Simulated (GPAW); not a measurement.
Runs of GPAW 26.7.0 on CdSe (Cadmoselite). Symmetry: P6_3mc, No. 186, hexagonal system. The conventional cell has a = 4.300 Å, b = 4.300 Å, c = 7.020 Å, α = 90.00°, β = 90.00°, γ = 120.00°. Cd (site symmetry 3m) has 4 Se at 2.61 to 2.70 Å as nearest neighbours. Se (site symmetry 3m) is surrounded by 4 Cd at 2.61 to 2.70 Å. 

```csv
task,level,potentials or basis,spin,cell,optimizer,fmax,max steps,band path,band points,gap on the mesh (eV),pressure (GPa),relaxed volume (Å³/atom),largest force (eV/Å)
relaxation of cell and atoms,r2SCAN+D3(BJ),"GPAW PAW data sets (gpaw-data 1.2.1), pw",off,relaxed,BFGS,0.02 eV/Å,60,-,-,1.13,-0.1,28.39,0.02
relaxation of cell and atoms,r4SCAN,"GPAW PAW data sets (gpaw-data 1.2.1), pw",off,relaxed,BFGS,0.05 eV/Å,40,-,-,1.00,0.0,28.52,0.03
band structure,optPBE-vdW,"GPAW PAW data sets (gpaw-data 1.2.1), pw","SOC, no magnetisation",as given,-,-,-,"GMKGALHA,LM,KH",100,0.57,-,-,0.31
relaxation of cell and atoms,r2SCAN,"GPAW PAW data sets (gpaw-data 1.2.1), pw",off,relaxed,BFGS,0.02 eV/Å,60,-,-,(a),0.0,28.82,0.01
relaxation of cell and atoms,PBEsol,"PAW data sets generated in the run's folder for this functional, pw",off,relaxed,FIRE,0.02 eV/Å,40,-,-,0.55,0.0,(b),0.01
band structure,TASK,"GPAW PAW data sets (gpaw-data 1.2.1), pw","SOC, no magnetisation",as given,-,-,-,"GMKGALHA,LM,KH",100,1.99,6.1,-,0.28
relaxation of cell and atoms,rSCAN,"GPAW PAW data sets (gpaw-data 1.2.1), pw",off,relaxed,LBFGS,0.05 eV/Å,40,-,-,1.06,0.0,28.77,0.01
```

Alike in all rows: k mesh 5 × 5 × 3; cutoff (eV) 600; smearing fermi-dirac 0.05 eV.

Problem. Fill in the values left out.

Solution. (a) 1.09; (b) 28.06.

Caveats: the PAW data sets were made with another functional, which shifts forces and pressure a little (some runs); the real-space grid changes only in steps as the cell moves (some runs); spin-orbit coupling was added after a scalar SCF, so levels and gaps hold it while energy, forces, pressure and moments don't (some runs); this program's spin-orbit splittings come out too wide for heavy elements (some runs).

A k mesh can miss the band edges, and rows without SOC leave out spin-orbit coupling on Cd, Se.

Runs at the PBE level aren't shown here.

Wall time of the runs with 4 atoms in the input: optPBE-vdW band structure, 2.9 min; PBEsol cell relaxation, 5.8 min; r4SCAN cell relaxation, 6.7 min; r2SCAN cell relaxation, 7.6 min; r2SCAN+D3(BJ) cell relaxation, 9 min; rSCAN cell relaxation, 15 min; TASK band structure, 17 min. They ran on one thread of various Arm Neoverse and Intel Xeon processors. This isn't a like-for-like benchmark. The hosts were shared, so the times are rough.
